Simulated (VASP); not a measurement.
# Find the fault: SiO₂, equation of state

SiO₂, P6_222 (no. 180), 9 atoms in the cell. PBE; PAW potentials Si, O (PBE set).

The run ends normally, but its results are wrong: bulk modulus 78.87 in place of 173.6 GPa; equilibrium volume 14.38 in place of 14.06 Å³/atom.

The input:

INCAR:
```
SYSTEM = SiO2
GGA      = PE             ! functional
ISMEAR   = 0              ! smearing method
SIGMA    = 0.03           ! smearing width, eV
LWAVE    = .FALSE.        ! write WAVECAR
LCHARG   = .FALSE.        ! write CHGCAR
ISIF     = 2              ! what is computed and relaxed
NSW      = 0              ! ionic steps
PREC     = Low            ! precision mode
LASPH    = .TRUE.         ! aspherical terms in the spheres
LREAL    = .FALSE.        ! projectors in reciprocal space
ALGO     = Normal         ! electronic algorithm
EDIFF    = 1E-6           ! SCF threshold, eV
NELM     = 95             ! most SCF steps
GGA_COMPAT= .FALSE.      
ENCUT    = 240            ! plane-wave cutoff, eV
EFERMI   = MIDGAP       
KPAR     = 4             
```

KPOINTS:
```
Automatic mesh
0
Gamma
  5 5 4
  0 0 0
```

POSCAR.step1:
```
SiO2
1.0
    4.9223583752      0.0000000000      0.0000000000
   -2.4611791876      4.2628873994      0.0000000000
    0.0000000000      0.0000000000      5.3886297630
Si O
3 6
Direct
    0.5000000000      0.0000000000      0.0000000000
    0.5000000000      0.5000000000      0.3333333333
    0.0000000000      0.5000000000      0.6666666667
    0.4172565700      0.2086282850      0.1666666667
    0.7913717150      0.2086282850      0.8333333333
    0.2086282850      0.4172565700      0.5000000000
    0.5827434300      0.7913717150      0.1666666667
    0.2086282850      0.7913717150      0.8333333333
    0.7913717150      0.5827434300      0.5000000000
```

POSCAR.step2:
```
SiO2
1.0
    4.9926872824      0.0000000000      0.0000000000
   -2.4963436411      4.3237940197      0.0000000000
    0.0000000000      0.0000000000      5.4656205901
Si O
3 6
Direct
    0.5000000000      0.0000000000      0.0000000000
    0.5000000000      0.5000000000      0.3333333333
    0.0000000000      0.5000000000      0.6666666667
    0.4172565700      0.2086282850      0.1666666667
    0.7913717150      0.2086282850      0.8333333333
    0.2086282850      0.4172565700      0.5000000000
    0.5827434300      0.7913717150      0.1666666667
    0.2086282850      0.7913717150      0.8333333333
    0.7913717150      0.5827434300      0.5000000000
```

POSCAR.step3:
```
SiO2
1.0
    5.0610887587      0.0000000000      0.0000000000
   -2.5305443793      4.3830314358      0.0000000000
    0.0000000000      0.0000000000      5.5405014100
Si O
3 6
Direct
    0.5000000000      0.0000000000      0.0000000000
    0.5000000000      0.5000000000      0.3333333333
    0.0000000000      0.5000000000      0.6666666667
    0.4172565700      0.2086282850      0.1666666667
    0.7913717150      0.2086282850      0.8333333333
    0.2086282850      0.4172565700      0.5000000000
    0.5827434300      0.7913717150      0.1666666667
    0.2086282850      0.7913717150      0.8333333333
    0.7913717150      0.5827434300      0.5000000000
```

POSCAR.step4:
```
SiO2
1.0
    5.1276896694      0.0000000000      0.0000000000
   -2.5638448347      4.4407095164      0.0000000000
    0.0000000000      0.0000000000      5.6134111054
Si O
3 6
Direct
    0.5000000000      0.0000000000      0.0000000000
    0.5000000000      0.5000000000      0.3333333333
    0.0000000000      0.5000000000      0.6666666667
    0.4172565700      0.2086282850      0.1666666667
    0.7913717150      0.2086282850      0.8333333333
    0.2086282850      0.4172565700      0.5000000000
    0.5827434300      0.7913717150      0.1666666667
    0.2086282850      0.7913717150      0.8333333333
    0.7913717150      0.5827434300      0.5000000000
```

POSCAR.step5:
```
SiO2
1.0
    5.1926040248      0.0000000000      0.0000000000
   -2.5963020124      4.4969269972      0.0000000000
    0.0000000000      0.0000000000      5.6844744862
Si O
3 6
Direct
    0.5000000000      0.0000000000      0.0000000000
    0.5000000000      0.5000000000      0.3333333333
    0.0000000000      0.5000000000      0.6666666667
    0.4172565700      0.2086282850      0.1666666667
    0.7913717150      0.2086282850      0.8333333333
    0.2086282850      0.4172565700      0.5000000000
    0.5827434300      0.7913717150      0.1666666667
    0.2086282850      0.7913717150      0.8333333333
    0.7913717150      0.5827434300      0.5000000000
```

Commands (each step's output is kept before the next begins):
```
cat potpaw_PBE.64/Si/POTCAR potpaw_PBE.64/O/POTCAR > POTCAR
cp POSCAR.step1 POSCAR
mpirun -np 4 vasp_std > vasp.out
cp POSCAR.step2 POSCAR
mpirun -np 4 vasp_std > vasp.out
cp POSCAR.step3 POSCAR
mpirun -np 4 vasp_std > vasp.out
cp POSCAR.step4 POSCAR
mpirun -np 4 vasp_std > vasp.out
cp POSCAR.step5 POSCAR
mpirun -np 4 vasp_std > vasp.out
```

## Answer

Cause: cutoff low enough for a jagged curve. At a fixed ENCUT the number of plane waves jumps as the cell grows. At a low cutoff these jumps bend the energy curve.

Changes that mend it:
```
(all steps)
- PREC = Low
- ENCUT = 240
+ PREC = Accurate
+ ENCUT = 520
```

The faulty run was also given a lower NELM, to keep it short.

The working inputs serve as the yardstick here. Their own meshes and cutoffs needn't be converged.

Wall time of the runs with 9 atoms in the input: PBE equation of state (2 runs), 14 to 58 s each; PBE relaxation, 29 min. They ran on 4 MPI ranks of AMD EPYC 9R45 (Zen 5). Each time covers all that its run computed. The hosts were shared, so the times are rough.
